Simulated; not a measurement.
The calculation used DFT r2SCAN, scalar-relativistic, plane waves, PAW. All cells share a 500 eV cutoff and Γ-centred k meshes spaced at most 0.3 Å⁻¹ (0.19 for metals, 2π included).

All energies are static (0 K, no zero-point motion). The comparison covers the computed candidates alone. For metals, differences of a few meV/atom aren't resolved. Spin–orbit coupling is left out. No run is spin-polarised.

14 distinct structures were compared, and 2 of them are shown here.

Q: Which of these relaxed structures of Tl is the lowest in energy?
A.

```cif
data_structure
_symmetry_space_group_name_H-M 'Fd-3m:1'
_symmetry_Int_Tables_number 227
_cell_length_a 6.9419
_cell_length_b 6.9419
_cell_length_c 6.9419
_cell_angle_alpha 90.000
_cell_angle_beta 90.000
_cell_angle_gamma 90.000
_cell_volume 334.53
loop_
_atom_site_label
_atom_site_type_symbol
_atom_site_symmetry_multiplicity
_atom_site_Wyckoff_symbol
_atom_site_fract_x
_atom_site_fract_y
_atom_site_fract_z
_atom_site_occupancy
Tl1 Tl 8 a 0.50000 0.00000 0.50000 1
```

B.

```cif
data_structure
_symmetry_space_group_name_H-M 'P6/mmm'
_symmetry_Int_Tables_number 191
_cell_length_a 5.6219
_cell_length_b 5.6219
_cell_length_c 3.3322
_cell_angle_alpha 90.000
_cell_angle_beta 90.000
_cell_angle_gamma 120.000
_cell_volume 91.21
loop_
_atom_site_label
_atom_site_type_symbol
_atom_site_symmetry_multiplicity
_atom_site_Wyckoff_symbol
_atom_site_fract_x
_atom_site_fract_y
_atom_site_fract_z
_atom_site_occupancy
Tl1 Tl 1 a 0.00000 0.00000 0.00000 1
Tl2 Tl 2 d 0.33333 0.66667 0.50000 1
```

A: B. The P6/mmm (No. 191) one; the other lies 385 meV/atom higher.

Cost: 22 of the runs behind this (r2SCAN cell relaxation) needed 17 s to 9.6 min of wall time each (median 95 s), on 1 to 4 threads (processor not recorded). The program was a development build.
